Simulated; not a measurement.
The system is MoS2, a slab with vacuum.

```
Mo S
1.0
     3.18454    0.00000    0.00000
    -1.59227    2.75789    0.00000
     0.00000    0.00000   21.67053
Mo S
2 4
Cartesian
  0.0000 1.8386 18.4451
  1.5923 0.9193 3.2254
  1.5923 0.9193 16.8949
  0.0000 1.8386 1.6741
  1.5923 0.9193 19.9965
  0.0000 1.8386 4.7756
```

Base run:

| Item | Value |
| --- | --- |
| Program | unnamed code |
| Functional | r2SCAN |
| Potentials or basis | all-electron LAPW, scalar-relativistic |
| Cutoff | 241 eV |
| Density cutoff | 966 eV |
| Basis error allowed | 0.002 eV/atom |
| k mesh | 10 × 10 × 2 |
| Occupations | fermi-dirac, width 0.05 eV |
| Spin | no spin polarisation |

Its results: band gap on the k mesh 1.47 eV, indirect (least direct gap 2.00 eV); largest force 0.035 eV/Å.

Question: The run is repeated on the same cell with these changes: functional from r2SCAN to LDA. What comes out?

Answer: Band gap on the k mesh 1.36 eV, indirect (least direct gap 1.89 eV); largest force 0.375 eV/Å.

r2SCAN gives the wider gap, since meta-GGAs in the generalised Kohn-Sham scheme recover part of the derivative discontinuity.

A k mesh can miss the band edges.

Not every run made on this cell is shown here.

Wall times with 6 atoms in the input: LDA band structure, 66 s; r2SCAN band structure, 73 s. They ran on 4 threads of Intel Xeon at 2.5 GHz (Skylake/Cascade Lake). Each time covers all that its run computed. The hosts were shared, and the program was a development build.
